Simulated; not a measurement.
**MnAu: the effect of functional**

The system is MnAu.

```
Au Mn
1.0
     3.14563    0.00000    0.00000
     0.00000    3.14563    0.00000
     0.00000    0.00000    3.26513
Au Mn
1 1
Direct
  0.00000 0.00000 0.00000
  0.50000 0.50000 0.50000
```

The cell comes from a database or a generator and needn't be the stable form of this composition.

The cell isn't the ideal one: volume scaled by 0.96.

Alike in all runs:

- Program: an electronic-structure code
- Task: single point
- Potentials or basis: built-in PAW
- k mesh: 8 × 8 × 8
- Occupations: fermi-dirac, width 0.05 eV
- Spin: collinear spin, ferromagnetic start
- Starting moments: [0.0, 4.0] μB

| functional | cutoff | pressure (GPa) | moment (μB) |
| --- | --- | --- | --- |
| LDA | 420 eV (not typed: the program's choice for these potentials) | -9.7 | 3.92 |
| PBEsol | 420 eV (not typed: the program's choice for these potentials) | -3.9 | 4.01 |
| r2SCAN | 500 eV (not typed: the program's choice for these potentials) | ? | ? |

Task: What does the run with functional r2SCAN give?

Result: Pressure 3.5 GPa; moment 4.30 μB.

Caveats: the PAW data sets come from PBE, with cores solved anew for the run's functional, which leaves a small shift of forces and pressure; the magnetic or orbital state may not be the lowest (some runs).

Runs at the PBE level aren't shown here.

Wall-clock times with 2 atoms in the input: LDA single point, 11 s; PBEsol single point, 15 s; r2SCAN single point, 29 s. They ran on 2 threads of Intel Xeon at 2.5 GHz (Skylake/Cascade Lake). Each time covers all that its run computed. The hosts were shared, so the times are rough. The program was a development build.
